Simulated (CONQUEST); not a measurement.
Crystal: ZnSe (Stilleite).

```xyz
4
Lattice="4.0076 0.0000 0.0000 0.0000 4.0076 0.0000 0.0000 0.0000 5.6676" Properties=species:S:1:pos:R:3 pbc="T T T"
Se    0.0000    2.0038    1.4169
Se    2.0038    0.0000    4.2507
Zn    0.0000    0.0000    0.0000
Zn    2.0038    2.0038    2.8338
```

Base run:

- Program: CONQUEST 1.3
- Functional: PBE
- Potentials or basis: PseudoDojo NC PBE, DZP, grid cutoff 120 Ha
- k mesh: 7 × 7 × 5
- Occupations: fermi-dirac, width 0.05 eV
- Spin: no spin polarisation

Its results: band gap on the k mesh 1.49 eV; pressure 4.3 GPa.

Task: The run is repeated on the same cell with these changes: potentials or basis from PseudoDojo NC PBE, DZP, grid cutoff 120 Ha to PseudoDojo NC PBE, SZP, grid cutoff 120 Ha. What comes out?

Result: Band gap on the k mesh 1.67 eV; pressure 5.4 GPa.

Caveats: an odd mesh through Γ misses points on the zone boundary, where band edges often lie; the basis of atomic orbitals isn't converged, which shifts pressures, moduli and gaps; the run breaks the cell's symmetry a little; the atomic basis is small (some runs).

Of two timed runs behind this (PBE single point), the shorter took 18 s of wall time and the longer 37 s, on one thread of Intel Xeon 6975P-C (Granite Rapids). Launch command: `Conquest`. The hosts were shared, so the times are rough.
